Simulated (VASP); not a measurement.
# TiSe in VASP: notebook, part 2 of 3

VASP 6.6.1. Earlier steps stand in the parts before.

### 4 Single point, PBE

This run uses another cell than the first one, of 64.88 Å³/atom, 0.832 times its volume.

Input file INCAR:

```
SYSTEM = TiSe
  ALGO = Normal
  DIPOL = 0.5 0.5 0.500
  EDIFF = 1E-7
  ENCUT = 600
  GGA = PE
  IDIPOL = 3
  ISIF = 2
  ISMEAR = 1
  LASPH = .TRUE.
  LCHARG = .FALSE.
  LDIPOL = .TRUE.
  LREAL = .FALSE.
  LVACPOTAV = .TRUE.
  LVHAR = .TRUE.
  LWAVE = .FALSE.
  NBANDS = 30
  NELM = 120
  PREC = Accurate
  SIGMA = 0.1
```

Input file KPOINTS:

```
k-points
0
G
  10 10 1
  0 0 0
```

Input file POSCAR:

```
TiSe
1.0
    4.1783570000      0.0000000000      0.0000000000
    0.0000000000      4.1783570000      0.0000000000
    0.0000000000      0.0000000000     14.8658683614
Se Ti
2 2
Direct
    0.0000000000      0.5000000000      0.4036091168
    0.5000000000      0.0000000000      0.5963908832
    0.5000000000      0.5000000000      0.5000000000
    0.0000000000      0.0000000000      0.5000000000
```

Potentials or basis: VASP PAW PBE potentials, release 64 (Se, Ti_sv).

Launch:

```console
$ cat potpaw_PBE.64/Se/POTCAR potpaw_PBE.64/Ti_sv/POTCAR > POTCAR
$ mpirun -np 1 vasp_std > vasp.out
```

OUTCAR:

```text
SYSTEM = TiSe
   EDIFF = 1E-7
   ENCUT = 600
   GGA = PE
   ISIF = 2
   ISMEAR = 1
   LASPH = .TRUE.
   LREAL = .FALSE.
   NELM = 120
   PREC = Accurate

 Found     21 irreducible k-points:

 Following reciprocal coordinates:
            Coordinates               Weight
  0.000000  0.000000  0.000000      1.000000
  0.100000  0.000000  0.000000      4.000000
  0.200000  0.000000  0.000000      4.000000
  0.300000  0.000000  0.000000      4.000000
  0.400000  0.000000  0.000000      4.000000
  0.500000  0.000000  0.000000      2.000000
   k-points           NKPTS =     21   k-points in BZ     NKDIM =     21   number of bands    NBANDS=     30
   number of dos      NEDOS =    301   number of ions     NIONS =      4
   total plane-waves  NPLWV = 155520
   dimension x,y,z NGX =    36 NGY =   36 NGZ =  120
   dimension x,y,z NGXF=    72 NGYF=   72 NGZF=  240
   ions per type =               2   2
   NGX,Y,Z   is equivalent  to a cutoff of  14.32, 14.32, 13.42 a.u.
   NGXF,Y,Z  is equivalent  to a cutoff of  28.65, 28.65, 26.84 a.u.
 SYSTEM =  TiSe
   PREC   = accura    normal or accurate (medium, high low for compatibility)
   ISTART =      0    job   : 0-new  1-cont  2-samecut
   ICHARG =      2    charge: 1-file 2-atom 10-const
   ISPIN  =      1    spin polarized calculation?
   LNONCOLLINEAR =      F non collinear calculations
   LSORBIT =      F    spin-orbit coupling
   LASPH  =      T    aspherical Exc in radial PAW
   ENCUT  =  600.0 eV  44.10 Ry    6.64 a.u.   8.35  8.35 29.69*2*pi/ulx,y,z
   NELM   =    120;   NELMIN=  2; NELMDL= -5     # of ELM steps
   EDIFF  = 0.1E-06   stopping-criterion for ELM
   LREAL  =      F    real-space projection
   EDIFFG = 0.1E-05   stopping-criterion for IOM
   NSW    =      0    number of steps for IOM
   IBRION =     -1    ionic relax: 0-MD 1-quasi-New 2-CG
   NFREE  =      0    steps in history (QN), initial steepest desc. (CG)
   ISIF   =      2    stress and relaxation
   ISYM   =      2    0-nonsym 1-usesym 2-fastsym
   POTIM  = 0.5000    time-step for ionic-motion
   TEBEG  =    0.0;   TEEND  =   0.0 temperature during run
   PSTRESS=    0.0 pullay stress
   NELECT =      36.0000    total number of electrons
   NUPDOWN=      -1.0000    fix difference up-down
   EMIN   =  10.00;   EMAX   =-10.00  energy-range for DOS
   EFERMI =   0.00;   METHOD = LEGACY
   ISMEAR =     1;   SIGMA  =   0.10  broadening in eV -4-tet -1-fermi 0-gaus
   EFERMI_NEDOS =   21; number of points for ismear=-14 and -15
   IALGO  =     38    algorithm
   IMIX   =      4    mixing-type and parameters
     AMIX     =   0.40;   BMIX     =  1.00
     AMIX_MAG =   1.60;   BMIX_MAG =  1.00
  volume/ion in A,a.u.               =      64.88       437.86
  Fermi-wavevector in a.u.,A,eV,Ry     =   0.847439  1.601428  9.771067  0.718153
  Thomas-Fermi vector in A             =   1.962945
   LORBIT       =      0    0 simple, 1 ext, 2 COOP (PROOUT), +10 PAW based schemes
   GGA     = PE    functional components
   LHFCALC =     F    Hartree Fock is set to
   AEXX    =    0.0000 exact exchange contribution
   IVDW    =     0    specifies the selected vdW correction
   LEPSILON=     F    determine dielectric tensor
   LRPA    =     F    only Hartree local field effects (RPA)
 non-spin polarized calculation
 Methfessel and Paxton  Order N= 1 SIGMA  =   0.10
  energy-cutoff  :      600.00
  volume of cell :      259.54
 maximum number of plane-waves:      8684
 NGX is ok and might be reduce to    36
   NGX = 17   NGY = 17   NGZ = 59

 dipolmoment           0.000000      0.000000     -0.000000 electrons x Angstroem

 number of electron      35.9999996 magnetization

 dipolmoment           0.000000      0.000000      0.000000 electrons x Angstroem

 Free energy of the ion-electron system (eV)
  ---------------------------------------------------
  ext. energy  EPLUGINS =         0.00000000
  ---------------------------------------------------
  free energy    TOTEN  =       -25.99840204 eV

  energy without entropy =      -26.00221632  energy(sigma->0) =      -25.99967346

 E-fermi :  -0.8453     XC(G=0):  -4.1143

 val. band max:       -0.9260009410   @ k =   0.4000   0.3000   0.0000
 cond. band min:      -0.8228941251   @ k =   0.3000   0.1000   0.0000
 fundamental gap:      0.1031068159
 Fermi energy:        -0.8453087539

 k-point     1 :       0.0000    0.0000    0.0000
  band No.  band energies     occupation
      1     -58.0726      2.00000
      2     -58.0023      2.00000
      3     -34.5530      2.00000
      4     -34.4680      2.00000
      5     -34.3924      2.00000
      6     -34.3924      2.00000
[... 187 lines left out ...]
     29       4.6615      0.00000
     30       4.6615      0.00000

 [... further k-points ...]

------------------------ aborting loop because EDIFF is reached ----------------------------------------

  FORCE on cell =-STRESS in cart. coord.  units (eV):
  Direction    XX          YY          ZZ          XY          YZ          ZX
  --------------------------------------------------------------------------------------
  -------------------------------------------------------------------------------------
  Total       -0.1980062     -0.1980062      0.0426915      0.0000000      0.0000000     -0.0000000
  in kB       -1.2223290     -1.2223290      0.2635426      0.0000000      0.0000000     -0.0000000
  external PRESSURE =      -0.7270385 kB  Pullay stress =       0.0000000 kB

 VOLUME and BASIS-vectors are now :
 -----------------------------------------------------------------------------
  energy-cutoff  :      600.00
  volume of cell :      259.54
      direct lattice vectors                 reciprocal lattice vectors
     4.178357000  0.000000000  0.000000000     0.239328521  0.000000000  0.000000000
     0.000000000  4.178357000  0.000000000     0.000000000  0.239328521  0.000000000
     0.000000000  0.000000000 14.865868361     0.000000000  0.000000000  0.067268186

 POSITION                                       TOTAL-FORCE (eV/Angst)
 -----------------------------------------------------------------------------------
      0.00000      2.08918      6.00000         0.000000      0.000000     -0.019915
      2.08918      0.00000      8.86587        -0.000000     -0.000000      0.019915
      2.08918      2.08918      7.43293         0.000000      0.000000      0.000000
      0.00000      0.00000      7.43293         0.000000      0.000000      0.000000
 -----------------------------------------------------------------------------------
    total drift:                                0.000000     -0.000000      0.000000

  FREE ENERGIE OF THE ION-ELECTRON SYSTEM (eV)
  ---------------------------------------------------
  free  energy   TOTEN  =       -25.9984020390 eV

  energy  without entropy=      -26.0022163168  energy(sigma->0) =      -25.99967346

 vacuum level on the upper side and lower side of the slab         3.371         3.371
```

stdout:

```text
POSCAR found type information on POSCAR SeTi
 POSCAR found :  2 types and       4 ions
 scaLAPACK will be used
 LDA part: xc-table for (Slater+PW92), standard interpolation
 POSCAR, INCAR and KPOINTS ok, starting setup
 FFT: planning ... GRIDC
 FFT: planning ... GRID_SOFT
 FFT: planning ... GRID
 WAVECAR not read
 entering main loop
 -----------------------------------------------------------------------------
|                                                                             |
|           W    W    AA    RRRRR   N    N  II  N    N   GGGG   !!!           |
|           W    W   A  A   R    R  NN   N  II  NN   N  G    G  !!!           |
|           W    W  A    A  R    R  N N  N  II  N N  N  G       !!!           |
|           W WW W  AAAAAA  RRRRR   N  N N  II  N  N N  G  GGG   !            |
|           WW  WW  A    A  R   R   N   NN  II  N   NN  G    G                |
|           W    W  A    A  R    R  N    N  II  N    N   GGGG   !!!           |
|                                                                             |
|     Did not find any points to average over, which means that no vacuum     |
|     field-free region was found. Please increase the size of  your cell     |
|     in the dimension of the dipole correction to obtain accurate            |
|     workfunction values.                                                    |
|                                                                             |
 -----------------------------------------------------------------------------
```

Wall time 3.6 min (1 thread of AMD EPYC 9R45 (Zen 5), shared host); peak memory 0.43 GiB.

The run converged, but some of its settings lie outside the range that counts as converged, so its numbers aren't taken as properties of the slab.

Results:

- Free energy: -25.9984 eV
- Largest force: 0.020 eV/Å
- Band gap on the k mesh: none (metal or under the smearing width)
- Work function of the upper face: 4.22 eV
- Work function of the lower face: 4.22 eV

[end of part 2 of 3]
